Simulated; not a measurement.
# SbPd squeezed and stretched

A database entry relaxed whole under r2SCAN (P6_3/mmc):

```xyz
4
Lattice="4.1115 0.0000 0.0000 -2.0557 3.5606 0.0000 0.0000 0.0000 5.6441" Properties=species:S:1:pos:R:3 pbc="T T T"
Sb    0.0000    2.3738    1.4110
Sb    2.0557    1.1869    4.2331
Pd    0.0000    0.0000    0.0000
Pd    0.0000    0.0000    2.8220
```

The cell was scaled uniformly, its shape held, and the atoms relaxed at each volume with plane-wave PAW DFT (r2SCAN, 500 eV, 9×9×6 Γ-centred mesh, fermi-dirac occupations of width 0.100 eV; no spin, no spin-orbit coupling). One row is withheld.

```csv
volume (Å³/atom),energy over the lowest (meV/atom),pressure (GPa)
19.417,29.5,8.31
19.830,12.4,5.20
20.243,?,?
20.656,0.0,0.00
21.070,3.0,-2.15
21.483,11.3,-4.06
21.896,24.3,-5.75
```

**Question.** Fit the pressures of the other rows to the third-order Birch-Murnaghan form.

**Answer.** With f = [(V₀/V)^(2/3) − 1]/2 and P = 3B₀f(1 + 2f)^(5/2)[1 + 3(B₀′ − 4)f/2], least squares gives V₀ = 20.66 Å³ an atom, B₀ = 115 GPa and B₀′ = 5.1; the rows miss the fit by less than 0.01 GPa. The slope of the energies differs from these pressures by 0.09 GPa, since they are taken to zero smearing while pressures follow the free energy.

**Question.** What does the withheld row hold?

**Answer.** The fit gives 2.44 GPa at 20.243 Å³; the run gave 2.44 GPa and 2.9 meV an atom.

Caveats: the shape of the cell was held, so B₀ is an upper bound where the axes differ in stiffness; 0 K, fixed nuclei; the symmetry was kept, and this need not be the phase that is stable at 0 K; one mesh for all volumes; pressure is positive in compression.

Run times: 8 timed runs behind this (inputs of 4 atoms) took 31 to 63 s of wall time each (median 33 s), on 2 threads of Arm Neoverse V1. Launch command: `dft run input.yaml --threads 2 --pin off --max-ram 5632MiB --backend cpu --events-out ev --progress --plain --runs-dir out`. The hosts were shared, and the program was a development build.
